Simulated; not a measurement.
What moves the pressure of CaS?

```xyz
2
Lattice="0.0000 2.8430 2.8430 2.8430 0.0000 2.8430 2.8430 2.8430 0.0000" Properties=species:S:1:pos:R:3 pbc="T T T"
Ca    0.0000    0.0000    0.0000
S     2.8430    2.8430    2.8430
```

Atoms are numbered in the order listed.

The cell is COD entry 1011236, as deposited and not checked against the literature; nothing was relaxed. It is an old determination, and later ones may differ.

The calculation used an electronic-structure code, DFT, PBE, all-electron LAPW, scalar-relativistic.

The runs use a Γ-centred 7×7×7 k mesh, Fermi–Dirac smearing of 0.01 eV, basis error target 0.25 meV/atom, no spin polarisation.

In this reference run the pressure is 0.8 GPa (positive in compression). Each change below is made alone, on the same k mesh, with fractional coordinates held unless an atom is moved; x, y and z are the Cartesian axes.

Order the changes by the shift of the pressure, most negative first.
A. atom 1 (Ca) moved by (0.0000, 0.0000, 0.0800) Å
B. functional lda
C. functional r2scan
D. functional pbesol
E. volume scaled by 0.975
F. volume scaled by 1.025

B (-4.6 GPa), D (-2.4 GPa), F (-1.4 GPa), C (-0.5 GPa), A (+0.1 GPa), E (+1.6 GPa).

Run times: 7 timed runs behind this (inputs of 2 atoms) took 2.4 to 14 s of wall time each (median 6.5 s), on one thread of various Arm Neoverse and Intel Xeon processors. Launch command: `dft run input.yaml --threads 1 --pin off --max-ram 2048MiB --backend cpu --events-out ev --progress --plain --runs-dir out`. The hosts were shared, and the program was a development build.
